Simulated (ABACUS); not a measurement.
Crystal: VPbO3.

```xyz
5
Lattice="3.9326 0.0000 0.0000 0.0000 3.9326 0.0000 0.0000 0.0000 3.9326" Properties=species:S:1:pos:R:3 pbc="T T T"
Pb    0.0000    0.0000    0.0000
V     1.9663    1.9663    1.9663
O     1.9663    0.0000    1.9663
O     1.9663    1.9663    0.0000
O     0.0000    1.9663    1.9663
```

The cell comes from a database or a generator and needn't be the stable form of this composition.

* Program: ABACUS 3.10.1
* Task: single point
* Functional: PBE
* Potentials or basis: PseudoDojo NC SR 0.4.1 PBE standard
* Cutoff: 1143 eV
* Density cutoff: 4572 eV
* Basis: plane waves
* k mesh: 7 × 7 × 7
* Occupations: fermi-dirac, width 0.05 eV
* Spin: collinear spin, ferromagnetic start
* Starting moments: [0.0, 2.0, 0.0, 0.0, 0.0] μB

On this cell: pressure -3.9 GPa; largest force zero by symmetry; net moment 0.98 μB per cell; band gap on the k mesh none (metal or under the smearing width).

The same run follows on a disturbed copy (atoms moved at random, drawn with an rms of 0.05 Å):

```xyz
5
Lattice="3.9326 0.0000 0.0000 0.0000 3.9326 0.0000 0.0000 0.0000 3.9326" Properties=species:S:1:pos:R:3 pbc="T T T"
Pb    0.0195    0.0151    0.0234
V     1.9126    1.9656    2.0171
O     1.9395    0.0082    1.9937
O     1.9661    1.9791   -0.0228
O     0.0125    1.9469    1.9991
```

Question: What does the disturbed cell give?

Answer: The energy (extrapolated to zero smearing) moves by +4.0 meV/atom; pressure -3.0 GPa; largest force 0.371 eV/Å; net moment 0.99 μB per cell; band gap on the k mesh none (metal or under the smearing width).

Forces in eV/Å, atoms in the order of the input:
```
Pb  -0.128 -0.013  0.036
V    0.242  0.020 -0.062
O    0.068 -0.077 -0.157
O   -0.048 -0.037  0.366
O   -0.134  0.107 -0.183
```

Stress tensor (GPa, compression positive):
```
-2.97 -0.04 -0.01
-0.04 -3.20  0.00
-0.01  0.00 -2.82
```

Caveats: semilocal functionals often make such compounds metallic where correlation or magnetic order opens a gap, which also shifts bond lengths.

Time and hardware: of two timed runs behind this (PBE single point; inputs of 5 atoms), the shorter took 28 s of wall time and the longer 3.4 min, on 4 MPI ranks of Intel Xeon Platinum 8488C (Sapphire Rapids). Launch command: `OMP_NUM_THREADS=1 mpirun -np 4 abacus > log`. The hosts were shared, so the times are rough.
